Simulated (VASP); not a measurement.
# Ga2AsP (R3m) in VASP: a series of runs

The runs below take Ga2AsP through single point, with PBEsol.

Everything below comes from runs of VASP 6.6.1. Logs are shortened: lines on timing, memory, paths and dates and some standing lists are left out, and cuts for length are marked.

**1. The structure**

It takes space group R3m (No. 160, trigonal). Conventional cell: a = 3.930 Å, b = 3.930 Å, c = 19.252 Å, α = 90.00°, β = 90.00°, γ = 120.00°. As (site symmetry 3m) is surrounded by 4 Ga at 2.42 to 2.45 Å. Ga (site symmetry 3m) has 1 P at 2.36 Å and 3 As at 2.42 Å as nearest neighbours. Ga (site symmetry 3m) is surrounded by 3 P at 2.39 Å and 1 As at 2.45 Å. P (site symmetry 3m) has 4 Ga at 2.36 to 2.39 Å as nearest neighbours.

The cell comes from a database or a generator and needn't be the stable form of this composition.

**2. Single point, PBEsol**

Input file INCAR:

```
PREC = Accurate ; ENCUT = 400
EDIFF = 1E-6 ; ISMEAR = 0
SIGMA = 0.1 ; LREAL = False
LASPH = True ; NELM = 100
ALGO = Normal ; ISIF = 2
LWAVE = False ; LCHARG = False
GGA = PS ; ADDGRID = False
```

Input file KPOINTS:

```
regular mesh
0
Gamma
  5 5 5
```

Input file POSCAR:

```
Ga2AsP
1.0
    1.9651094380      1.1345564630      6.4172648725
   -1.9651094380      1.1345564630      6.4172648725
    0.0000000000     -2.2691129260      6.4172648725
As Ga P
1 2 1
Direct
    0.8878140000      0.8587490000      0.8719230000
    0.5139120000      0.4620610000      0.5269520000
    0.0102050000      0.0016220000      0.0001780000
    0.3712030000      0.3707640000      0.3937200000
```

Potentials or basis: VASP PAW PBE potentials, release 64 (As, Ga_d, P).

Started as:

```sh
cat potpaw_PBE.64/As/POTCAR potpaw_PBE.64/Ga_d/POTCAR potpaw_PBE.64/P/POTCAR > POTCAR
mpirun -np 1 vasp_std > vasp.out
```

OUTCAR:

```text
PREC = Accurate
   ENCUT = 400
   EDIFF = 1E-6
   ISMEAR = 0
   LREAL = False
   LASPH = True
   NELM = 100
   ISIF = 2
   GGA = PS

 Found     63 irreducible k-points:

 Following reciprocal coordinates:
            Coordinates               Weight
  0.000000  0.000000  0.000000      1.000000
  0.200000  0.000000  0.000000      2.000000
  0.000000  0.200000  0.000000      2.000000
  0.000000  0.000000  0.200000      2.000000
  0.400000  0.000000  0.000000      2.000000
  0.000000  0.400000  0.000000      2.000000
   k-points           NKPTS =     63   k-points in BZ     NKDIM =     63   number of bands    NBANDS=     22
   number of dos      NEDOS =    301   number of ions     NIONS =      4
   total plane-waves  NPLWV = 110592
   dimension x,y,z NGX =    48 NGY =   48 NGZ =   48
   dimension x,y,z NGXF=    96 NGYF=   96 NGZF=   96
   ions per type =               1   2   1
   NGX,Y,Z   is equivalent  to a cutoff of  11.72, 11.72, 11.72 a.u.
   NGXF,Y,Z  is equivalent  to a cutoff of  23.45, 23.45, 23.45 a.u.
 SYSTEM =  unknown system
   PREC   = accura    normal or accurate (medium, high low for compatibility)
   ISTART =      0    job   : 0-new  1-cont  2-samecut
   ICHARG =      2    charge: 1-file 2-atom 10-const
   ISPIN  =      1    spin polarized calculation?
   LNONCOLLINEAR =      F non collinear calculations
   LSORBIT =      F    spin-orbit coupling
   LASPH  =      T    aspherical Exc in radial PAW
   ENCUT  =  400.0 eV  29.40 Ry    5.42 a.u.  11.10 11.10 11.10*2*pi/ulx,y,z
   NELM   =    100;   NELMIN=  2; NELMDL= -5     # of ELM steps
   EDIFF  = 0.1E-05   stopping-criterion for ELM
   LREAL  =      F    real-space projection
   EDIFFG = 0.1E-04   stopping-criterion for IOM
   NSW    =      0    number of steps for IOM
   IBRION =     -1    ionic relax: 0-MD 1-quasi-New 2-CG
   NFREE  =      0    steps in history (QN), initial steepest desc. (CG)
   ISIF   =      2    stress and relaxation
   ISYM   =      2    0-nonsym 1-usesym 2-fastsym
   POTIM  = 0.5000    time-step for ionic-motion
   TEBEG  =    0.0;   TEEND  =   0.0 temperature during run
   PSTRESS=    0.0 pullay stress
   NELECT =      36.0000    total number of electrons
   NUPDOWN=      -1.0000    fix difference up-down
   EMIN   =  10.00;   EMAX   =-10.00  energy-range for DOS
   EFERMI =   0.00;   METHOD = LEGACY
   ISMEAR =     0;   SIGMA  =   0.10  broadening in eV -4-tet -1-fermi 0-gaus
   EFERMI_NEDOS =   21; number of points for ismear=-14 and -15
   IALGO  =     38    algorithm
   IMIX   =      4    mixing-type and parameters
     AMIX     =   0.40;   BMIX     =  1.00
     AMIX_MAG =   1.60;   BMIX_MAG =  1.00
  volume/ion in A,a.u.               =      21.46       144.83
  Fermi-wavevector in a.u.,A,eV,Ry     =   1.225381  2.315633 20.429929  1.501557
  Thomas-Fermi vector in A             =   2.360421
   LORBIT       =      0    0 simple, 1 ext, 2 COOP (PROOUT), +10 PAW based schemes
   GGA     = PS    functional components
   LHFCALC =     F    Hartree Fock is set to
   AEXX    =    0.0000 exact exchange contribution
   IVDW    =     0    specifies the selected vdW correction
   LEPSILON=     F    determine dielectric tensor
   LRPA    =     F    only Hartree local field effects (RPA)
 non-spin polarized calculation
 Gauss-broadening in eV      SIGMA  =   0.10
  energy-cutoff  :      400.00
  volume of cell :       85.84
 maximum number of plane-waves:      1576
 NGX is ok and might be reduce to    48
   NGX = 23   NGY = 23   NGZ = 23

 number of electron      36.0000000 magnetization

 Free energy of the ion-electron system (eV)
  ---------------------------------------------------
  ext. energy  EPLUGINS =         0.00000000
  ---------------------------------------------------
  free energy    TOTEN  =       -18.78007732 eV

  energy without entropy =      -18.78007732  energy(sigma->0) =      -18.78007732

 E-fermi :   4.6803     XC(G=0):  -9.8773

 val. band max:        4.2702724196   @ k =   0.0000   0.0000   0.0000
 cond. band min:       5.2072792622   @ k =   0.0000   0.0000   0.0000
 fundamental gap:      0.9370068426
 Fermi energy:         4.6802775585

 k-point     1 :       0.0000    0.0000    0.0000
  band No.  band energies     occupation
      1     -10.6556      2.00000
      2     -10.5853      2.00000
      3     -10.5645      2.00000
      4     -10.5115      2.00000
      5     -10.4982      2.00000
      6     -10.4902      2.00000
[... 14 lines left out ...]
     21       7.8011      0.00000
     22       7.8614      0.00000

 k-point     2 :       0.2000    0.0000    0.0000
  band No.  band energies     occupation
      1     -10.6631      2.00000
      2     -10.5890      2.00000
      3     -10.5595      2.00000
      4     -10.5134      2.00000
      5     -10.4935      2.00000
      6     -10.4891      2.00000
[... 14 lines left out ...]
     21       7.5509      0.00000
     22       8.8426      0.00000

 k-point     3 :       0.0000    0.2000    0.0000
  band No.  band energies     occupation
      1     -10.6638      2.00000
      2     -10.5927      2.00000
      3     -10.5514      2.00000
      4     -10.5128      2.00000
      5     -10.4951      2.00000
      6     -10.4890      2.00000
[... 14 lines left out ...]
     21       7.5228      0.00000
     22       8.9088      0.00000

 k-point     4 :       0.0000    0.0000    0.2000
  band No.  band energies     occupation
      1     -10.6656      2.00000
      2     -10.5820      2.00000
      3     -10.5691      2.00000
      4     -10.5145      2.00000
      5     -10.4971      2.00000
      6     -10.4841      2.00000
[... 14 lines left out ...]
     21       7.5713      0.00000
     22       8.9457      0.00000

 k-point     5 :       0.4000    0.0000    0.0000
  band No.  band energies     occupation
      1     -10.6848      2.00000
      2     -10.6030      2.00000
      3     -10.5409      2.00000
      4     -10.5143      2.00000
      5     -10.4981      2.00000
      6     -10.4807      2.00000
[... 14 lines left out ...]
     21       8.3274      0.00000
     22       9.6234      0.00000

 k-point     6 :       0.0000    0.4000    0.0000
  band No.  band energies     occupation
      1     -10.6870      2.00000
      2     -10.6027      2.00000
      3     -10.5295      2.00000
      4     -10.5145      2.00000
      5     -10.5013      2.00000
      6     -10.4815      2.00000
[... 14 lines left out ...]
     21       8.2884      0.00000
     22       9.5528      0.00000

 [... further k-points ...]

------------------------ aborting loop because EDIFF is reached ----------------------------------------

  FORCE on cell =-STRESS in cart. coord.  units (eV):
  Direction    XX          YY          ZZ          XY          YZ          ZX
  --------------------------------------------------------------------------------------
  -------------------------------------------------------------------------------------
  Total        0.9121869     -0.0119521     -0.8439128     -0.5047234     -0.1993386      0.3721618
  in kB       17.0247343     -0.2230703    -15.7504903     -9.4199796     -3.7203852      6.9458959
  external PRESSURE =       0.3503912 kB  Pullay stress =       0.0000000 kB

 VOLUME and BASIS-vectors are now :
 -----------------------------------------------------------------------------
  energy-cutoff  :      400.00
  volume of cell :       85.84
      direct lattice vectors                 reciprocal lattice vectors
     1.965109438  1.134556463  6.417264872     0.254438756  0.146900284  0.051943209
    -1.965109438  1.134556463  6.417264872    -0.254438756  0.146900284  0.051943209
     0.000000000 -2.269112926  6.417264872     0.000000000 -0.293800568  0.051943209

 POSITION                                       TOTAL-FORCE (eV/Angst)
 -----------------------------------------------------------------------------------
      0.05712      0.00308     16.80352         0.572204     -0.947844      1.085710
      0.10189     -0.08842      9.64467        -0.641808      0.936822     -0.589888
      0.01687      0.01301      0.07704        -0.106006     -0.539579     -0.136569
      0.00086     -0.05159      7.28800         0.175611      0.550601     -0.359252
 -----------------------------------------------------------------------------------
    total drift:                               -0.000081     -0.000053     -0.001113

  FREE ENERGIE OF THE ION-ELECTRON SYSTEM (eV)
  ---------------------------------------------------
  free  energy   TOTEN  =       -18.7800773181 eV

  energy  without entropy=      -18.7800773180  energy(sigma->0) =      -18.78007732
```

OSZICAR:

```text
N       E                     dE             d eps       ncg     rms          rms(c)
DAV:   1     0.212901972350E+03    0.21290E+03   -0.15662E+04  2810   0.203E+03
DAV:   2     0.405919236642E+01   -0.20884E+03   -0.20477E+03  3000   0.421E+02
DAV:   3    -0.185806417924E+02   -0.22640E+02   -0.22380E+02  3264   0.119E+02
DAV:   4    -0.192693980770E+02   -0.68876E+00   -0.68776E+00  3594   0.224E+01
DAV:   5    -0.192832548257E+02   -0.13857E-01   -0.13853E-01  3470   0.270E+00    0.504E+00
DAV:   6    -0.188498438569E+02    0.43341E+00   -0.86184E-01  3924   0.153E+01    0.296E+00
DAV:   7    -0.187833526717E+02    0.66491E-01   -0.33746E-01  3330   0.388E+00    0.107E+00
DAV:   8    -0.187801688313E+02    0.31838E-02   -0.59685E-02  3404   0.347E+00    0.194E-01
DAV:   9    -0.187799750635E+02    0.19377E-03   -0.76032E-03  3474   0.166E+00    0.774E-02
DAV:  10    -0.187799999504E+02   -0.24887E-04   -0.84449E-04  3418   0.379E-01    0.355E-02
DAV:  11    -0.187800763166E+02   -0.76366E-04   -0.19403E-04  3924   0.118E-01    0.144E-02
DAV:  12    -0.187800754014E+02    0.91513E-06   -0.30540E-05  3552   0.767E-02    0.935E-03
DAV:  13    -0.187800772859E+02   -0.18844E-05   -0.45804E-06  2712   0.281E-02    0.171E-03
DAV:  14    -0.187800773181E+02   -0.32206E-07   -0.47452E-07  2172   0.187E-02
   1 F= -.18780077E+02 E0= -.18780077E+02  d E =-.355946E-10
```

Wall time 95 s (1 thread of Intel Xeon 6975P-C (Granite Rapids), shared host); peak memory 0.36 GiB.

The run converged, but some of its settings lie outside the range that counts as converged, so its numbers aren't taken as properties of the crystal.

Results:

* Free energy: -18.7801 eV
* Pressure: 0.0 GPa
* Largest force: 1.551 eV/Å
* Band gap on the k mesh: 0.94 eV, direct

Caveat: the PAW data sets were made with another functional, which shifts forces and pressure a little; an odd mesh through Γ misses points on the zone boundary, where band edges often lie.

**3. Single point, PBEsol**

INCAR: that of step 2 with these lines changed.

```diff
@@ -1,2 +1,2 @@
-PREC = Accurate ; ENCUT = 400
+PREC = Accurate ; ENCUT = 280
 EDIFF = 1E-6 ; ISMEAR = 0
```

Input file KPOINTS:

```
regular mesh
0
Gamma
  6 6 6
```

Input file POSCAR:

```
Ga2AsP
1.0
    1.9651094380      1.1345564630      6.4172648725
   -1.9651094380      1.1345564630      6.4172648725
    0.0000000000     -2.2691129260      6.4172648725
As Ga P
1 2 1
Direct
    0.8750665300      0.8750665300      0.8750665300
    0.4975089600      0.4975089600      0.4975089600
    0.0024443000      0.0024443000      0.0024443000
    0.3749802200      0.3749802200      0.3749802200
```

Potentials or basis: VASP PAW PBE potentials, release 64 (As, Ga_d, P).

Started as:

```sh
cat potpaw_PBE.64/As/POTCAR potpaw_PBE.64/Ga_d/POTCAR potpaw_PBE.64/P/POTCAR > POTCAR
mpirun -np 1 vasp_std > vasp.out
```

It took 29 s on 1 thread of Intel Xeon 6975P-C (Granite Rapids), shared host; peak memory 0.24 GiB.

The run converged, but a check on its numbers failed (symmetry, net force, bounds or a known fault of this set-up), so they aren't taken as properties of the crystal.

Caveat: the cutoff lies under the usual one of these potentials, so the numbers hold a large basis-set error; the PAW data sets were made with another functional, which shifts forces and pressure a little.

**4. Single point, PBEsol**

INCAR is that of step 3.

KPOINTS is that of step 3.

Input file POSCAR:

```
Ga2AsP
1.0
    1.9651094380      1.1345564630      6.4172648725
   -1.9651094380      1.1345564630      6.4172648725
    0.0000000000     -2.2691129260      6.4172648725
As Ga P
1 2 1
Direct
    0.8878140000      0.8587490000      0.8719230000
    0.5139120000      0.4620610000      0.5269520000
    0.0102050000      0.0016220000      0.0001780000
    0.3712030000      0.3707640000      0.3937200000
```

Started as:

```sh
cat potpaw_PBE.64/As/POTCAR potpaw_PBE.64/Ga_d/POTCAR potpaw_PBE.64/P/POTCAR > POTCAR
mpirun -np 1 vasp_std > vasp.out
```

Wall time 92 s (1 thread of Intel Xeon 6975P-C (Granite Rapids), shared host); peak memory 0.28 GiB.

The run converged, but a check on its numbers failed (symmetry, net force, bounds or a known fault of this set-up), so they aren't taken as properties of the crystal.

Caveat: the cutoff lies under the usual one of these potentials, so the numbers hold a large basis-set error; the PAW data sets were made with another functional, which shifts forces and pressure a little.

**5. Single point, PBEsol**

INCAR: that of step 4 with these lines changed.

```diff
@@ -1,2 +1,2 @@
-PREC = Accurate ; ENCUT = 280
+PREC = Accurate ; ENCUT = 460
 EDIFF = 1E-6 ; ISMEAR = 0
```

Input file KPOINTS:

```
regular mesh
0
Gamma
  5 5 5
```

Input file POSCAR:

```
Ga2AsP
1.0
    1.9651094380      1.1345564630      6.4172648725
   -1.9651094380      1.1345564630      6.4172648725
    0.0000000000     -2.2691129260      6.4172648725
As Ga P
1 2 1
Direct
    0.8750665300      0.8750665300      0.8750665300
    0.4975089600      0.4975089600      0.4975089600
    0.0024443000      0.0024443000      0.0024443000
    0.3749802200      0.3749802200      0.3749802200
```

Started as:

```sh
cat potpaw_PBE.64/As/POTCAR potpaw_PBE.64/Ga_d/POTCAR potpaw_PBE.64/P/POTCAR > POTCAR
mpirun -np 1 vasp_std > vasp.out
```

Run time: 34 s. Hardware: 1 thread of Intel Xeon 6975P-C (Granite Rapids), shared host; peak memory 0.32 GiB.

These settings aren't checked as converged: the numbers below hold their error.

Results:

```yaml
Free_energy: -18.9164 eV
Pressure: -0.4 GPa
Largest_force: 0.026 eV/Å
Band_gap_on_the_k_mesh: 0.93 eV, direct
```

Caveat: the PAW data sets were made with another functional, which shifts forces and pressure a little; an odd mesh through Γ misses points on the zone boundary, where band edges often lie.

**6. Single point, PBEsol**

INCAR is that of step 5.

KPOINTS is that of step 5.

Input file POSCAR:

```
Ga2AsP
1.0
    1.9651094380      1.1345564630      6.4172648725
   -1.9651094380      1.1345564630      6.4172648725
    0.0000000000     -2.2691129260      6.4172648725
As Ga P
1 2 1
Direct
    0.8878140000      0.8587490000      0.8719230000
    0.5139120000      0.4620610000      0.5269520000
    0.0102050000      0.0016220000      0.0001780000
    0.3712030000      0.3707640000      0.3937200000
```

Potentials or basis: VASP PAW PBE potentials, release 64 (As, Ga_d, P).

Started as:

```sh
cat potpaw_PBE.64/As/POTCAR potpaw_PBE.64/Ga_d/POTCAR potpaw_PBE.64/P/POTCAR > POTCAR
mpirun -np 1 vasp_std > vasp.out
```

It took 96 s on 1 thread of Intel Xeon 6975P-C (Granite Rapids), shared host; peak memory 0.37 GiB.

These settings aren't checked as converged: the numbers below hold their error.

What came out:

```yaml
Free_energy: -18.7818 eV
Pressure: 0.2 GPa
Largest_force: 1.551 eV/Å
Band_gap_on_the_k_mesh: 0.94 eV, direct
```

Caveat: the PAW data sets were made with another functional, which shifts forces and pressure a little; an odd mesh through Γ misses points on the zone boundary, where band edges often lie.
